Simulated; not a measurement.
# K2SnCl6 — Sn-119 Mössbauer parameters

Cell: a Materials Project structure (computed, not necessarily an observed phase).

Space group P2_1/c (No. 14); a = 7.1026, b = 7.1793, c = 12.2564 Å, β = 125.09°.

```
site  Wyckoff  site symmetry       x       y       z
   K       4e              1  0.7385  0.4522  0.7492
  Sn       2a             -1  0.0000  0.5000  0.5000
 Cl7       4e              1  0.7748  0.7233  0.9737
 Cl8       4e              1  0.6924  0.2001  0.9687
Cl13       4e              1  0.8169  0.0036  0.7595
```

One atom of each set is listed.

Level of theory: DFT, PBE, plane waves and PAW, scalar-relativistic, 420 eV cutoff, Γ-centred 5×4×3 k-points, Fermi–Dirac smearing 0.02 eV.

Isomer shifts (against SnO₂) follow from the electron density at the nucleus, δ = α(ρ − ρ₀), with α = 0.099 mm s⁻¹ a₀³ and ρ₀ = 183191.44 a₀⁻³ from a line fitted to 8 measured compounds at this level of theory (rms miss 0.12 mm/s). ΔE_Q = ½eQV_zz(1 + η²/3)^½ with Q = -0.132 b for the 23.9 keV state.

(1) What would the Sn-119 spectrum's parameters be?

## Answers

(1) 

```
site  atoms          first shell  ρ − ρ₀ (a₀⁻³)  δ (mm/s)  ΔE_Q (mm/s)     η
  Sn      2  6 Cl at 2.44–2.45 Å            6.4      0.64         0.06  0.09
```

The shift of Sn is between ionic Sn(IV) and covalent tin.

Without spin–orbit coupling (the program notes it for Sn) the gradients can shift by some per cent, and by up to a factor of two, as the program warns.

The run behind this (18 atoms in its input) needed 82 s of wall time on one thread of Arm Neoverse V2. Command: `dft run input.yaml --threads 1 --pin off --max-ram 2560MiB --backend cpu --events-out ev --progress --plain --runs-dir out`. The host was shared, and the program was a development build.
